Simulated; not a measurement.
**TePd: other elements on the same sites**

One table from this session's results is given with a row withheld; the runs are named, their logs left out.

Computed with an electronic-structure code (DFT PBEsol, scalar-relativistic, plane waves, PAW, unless a step's input says otherwise).

2 further runs of the same task are left out: 2 set aside as unsound or not needed. Runs told in other sessions of the task aren't counted.

## The starting structure

It takes space group P6_3/mmc (No. 194, hexagonal). The conventional cell has a = 4.157 Å, b = 4.157 Å, c = 5.618 Å, α = 90.00°, β = 90.00°, γ = 120.00°. Around Te (site symmetry -6m2) lie 6 Pd at 2.78 Å. Pd (site symmetry -3m) has 6 Te at 2.78 Å and 2 Pd at 2.81 Å in its first shell of neighbours.

Coordinates:

```
Te Pd
1.0
     4.15696    0.00000    0.00000
    -2.07848    3.60004    0.00000
     0.00000    0.00000    5.61795
Te Pd
2 2
Cartesian
  0.0000 2.4000 1.4045
  2.0785 1.2000 4.2135
  0.0000 0.0000 0.0000
  0.0000 0.0000 2.8090
```

It is the result of an earlier relaxation at this level (volume 21.02 Å³/atom; gap on the mesh: none (metal)).

Set-up of the first run:

input.yaml reads:

```yaml
crystal:
  lattice:
    - [3.7866256585, 0.0, 0.0]
    - [-1.8933128293, 3.2793140149, 0.0]
    - [0.0, 0.0, 5.1174586937]
  atoms:
    - { symbol: S, position: [0.3333333333, 0.6666666667, 0.25] }
    - { symbol: S, position: [0.6666666667, 0.3333333333, 0.75] }
    - { symbol: Pt, position: [0.0, 0.0, 0.0] }
    - { symbol: Pt, position: [0.0, 0.0, 0.5] }
basis:
  ecutwfc: 420
kpoints:
  mp_grid: { grid: [6, 6, 4] }
hamiltonian:
  xc: pbesol
scf:
  occupations: { method: gaussian, width: 0.1 }
output:
  forces: true
  stress: true
  eigenvalues: true
```

Launch:

```sh
$ dft run input.yaml --threads 1 --pin off --max-ram 2560MiB --backend cpu --events-out ev --progress --plain --runs-dir out
```

Among the steps run: A first look at the start (PtS); Full relaxation (PtS); Quick check of gap, pressure and forces (TeRh); A loose first relaxation (TeRh); Relaxing cell and atoms (TeRh).

One of the session's tables, all rows but one given; the rest of the session is left out.

Lengths are those of the vectors of the cell that was run:

| swap | volume (Å³/atom) | a (Å) | b (Å) | c (Å) | ΔH_f (eV/atom) |
| --- | --- | --- | --- | --- | --- |
| none | 21.02 | 4.157 | 4.157 | 5.618 | -0.378 |
| Pd → Ni, Te → S | ? | ? | ? | ? | ? |
| Pd → Pt | 21.40 | 4.223 | 4.223 | 5.542 | -0.206 |
| Pd → Pt, Te → S | 16.18 | 3.696 | 3.696 | 5.472 | 0.006 |
| Pd → Rh | 19.49 | 4.007 | 4.007 | 5.605 | -0.322 |

Estimate the missing values for Pd → Ni, Te → S.

As computed: volume (Å³/atom): 12.74; a (Å): 3.405; b (Å): 3.405; c (Å): 5.073; ΔH_f (eV/atom): -0.378. In the column «volume (Å³/atom)» it is the lowest.

Lengths are those of the computed cell. ΔH_f is taken against the elements in their standard states, computed with the same functional; temperature and zero-point motion are left out. Rows of earlier swaps come from the sessions before.

Wall times with 4 atoms in the input: PBEsol single point (2 runs), 0.75 to 1.2 s each; PBEsol cell relaxation (6 runs), 6 to 93 s each. They ran on one thread of AMD EPYC 9R45 (Zen 5) or Arm Neoverse V1. Each time covers all that its run computed. The hosts were shared, so the times are rough. The program was a development build.
